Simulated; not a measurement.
The system is ZrSeS.

```
Zr Se S
1.0
     3.75002    0.00000    0.00000
    -1.87501    3.24762    0.00000
     0.00000    0.00000    6.23482
Zr Se S
1 1 1
Direct
  0.00000 0.00000 0.01251
  0.66667 0.33333 0.75338
  0.33333 0.66667 0.23411
```

The cell comes from a database or a generator and needn't be the stable form of this composition.

```yaml
Program: an electronic-structure code
Task: single point
Functional: PBE
Potentials_or_basis: built-in PAW
Cutoff: "420 eV (not typed: the program's choice for these potentials)"
k_mesh: 8 × 8 × 5
Occupations: fermi-dirac, width 0.05 eV
Spin: no spin polarisation
```

On this cell: pressure 0.5 GPa; largest force 0.130 eV/Å; band gap on the k mesh 0.71 eV, indirect (least direct gap 1.27 eV).

The same run follows on a disturbed copy (atoms moved at random, drawn with an rms of 0.05 Å):

```
Zr Se S
1.0
     3.75002    0.00000    0.00000
    -1.87501    3.24762    0.00000
     0.00000    0.00000    6.23482
Zr Se S
1 1 1
Direct
  0.99001 0.97891 0.01503
  0.66344 0.33596 0.75687
  0.34047 0.66314 0.23098
```

**Question.** What does the disturbed cell give?

**Answer.** The energy moves by +6.6 meV/atom; pressure 1.6 GPa; largest force 0.432 eV/Å; band gap on the k mesh 0.73 eV, indirect (least direct gap 1.28 eV).

Forces in eV/Å, atoms in the order of the input:
```
Zr   0.093  0.227 -0.069
Se   0.136 -0.146 -0.288
S   -0.229 -0.081  0.357
```

Stress tensor (GPa, compression positive):
```
 1.14  0.42 -1.10
 0.42  1.07  0.26
-1.10  0.26  2.67
```

Caveats: odd divisions of the mesh miss points on the zone boundary, where band edges often lie, so the gap on the mesh can be too wide; this functional lacks dispersion, which binds the layers, so the pressure and a relaxed spacing across them are unreliable (some runs).

A k mesh can miss the band edges.

Of two timed runs behind this (PBE single point; inputs of 3 atoms), the shorter took 3 s of wall time and the longer 14 s, on 2 threads of Intel Xeon at 2.7 GHz. Launch command: `dft run input.yaml --threads 2 --pin off --max-ram 5120MiB --backend cpu --events-out ev --progress --plain --runs-dir out`. The hosts were shared with other jobs. The program was a development build.
